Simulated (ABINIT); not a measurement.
Write the native input for ABINIT 10.8.3 (patched build) that does the following.

```
Task                                            : single point
Functional                                      : PBE
Potentials or basis                             : JTH PAW PBE v2.0
Cutoff                                          : 544 eV
k mesh                                          : 7 × 7 × 7
Occupations                                     : fermi-dirac, width 0.05 eV
Spin                                            : collinear spin, ferromagnetic start
Starting moments                                : [5.0, 0.0] μB
Fine-grid cutoff                                : 1088.46 eV
Exchange and correlation inside the PAW spheres : full angular mesh (pawxcdev 0, this build's default; the released program takes 1)
```

SmAg:

```
CELL_PARAMETERS angstrom
3.67300 0.00000 0.00000
0.00000 3.67300 0.00000
0.00000 0.00000 3.67300
ATOMIC_POSITIONS crystal
Sm 0.50000 0.50000 0.50000
Ag 0.00000 0.00000 0.00000
```

One way to write it, as run:

run.abi

```
# Pseudopotentials
pp_dirpath "./"
pseudos "Sm.GGA_PBE-JTH.xml, Ag.GGA_PBE-JTH.xml"

# Structure
acell 3.673 3.673 3.673 Angstrom
rprim
     1.0000000000     0.0000000000     0.0000000000
     0.0000000000     1.0000000000     0.0000000000
     0.0000000000     0.0000000000     1.0000000000
ntypat 2
znucl 62 47
natom 2
typat 1 2
xred
     0.5000000000     0.5000000000     0.5000000000
     0.0000000000     0.0000000000     0.0000000000

# Plane-wave basis
ecut 20.0
pawecutdg 40.0

# k points
kptopt 1
ngkpt 7 7 7
nshiftk 1
shiftk 0.0 0.0 0.0

# Exchange and correlation
ixc 11

# Bands and occupations
nband 22
occopt 3
tsmear 0.05 eV

# Spin
nsppol 2
spinat
     0.0000000000     0.0000000000     5.0000000000
     0.0000000000     0.0000000000     0.0000000000

# SCF cycle
nstep 100
tolvrs 1.0e-9

# Output
iomode 3
prtwf 0
prteig 0
prtebands 0
prtden 1
prtvha 1
prtvclmb 1
prtpot 1
```

Potentials or basis: JTH PAW PBE v2.0.

Launch:

```console
$ abinit run.abi > log 2>&1
```

Results of the run:

```
Pressure                                              : 4.2 GPa
Band gap on the k mesh                                : none (metal or under the smearing width)
Net moment                                            : 5.85 μB per cell
Site moments                                          : Sm +5.56; Ag +0.01 μB
Valence electrons inside the program's atomic spheres : Sm 13.48; Ag 9.87
```

Caveat: the magnetic or orbital state may not be the lowest; spin-orbit coupling is left out, which moves the levels of the heavy elements; without U or exact exchange the f levels are misplaced, which can close gaps and shift moments and volumes.

Wall time 110 s on 1 thread of Arm Neoverse V2, with other jobs on the host, peak memory 0.18 GiB.
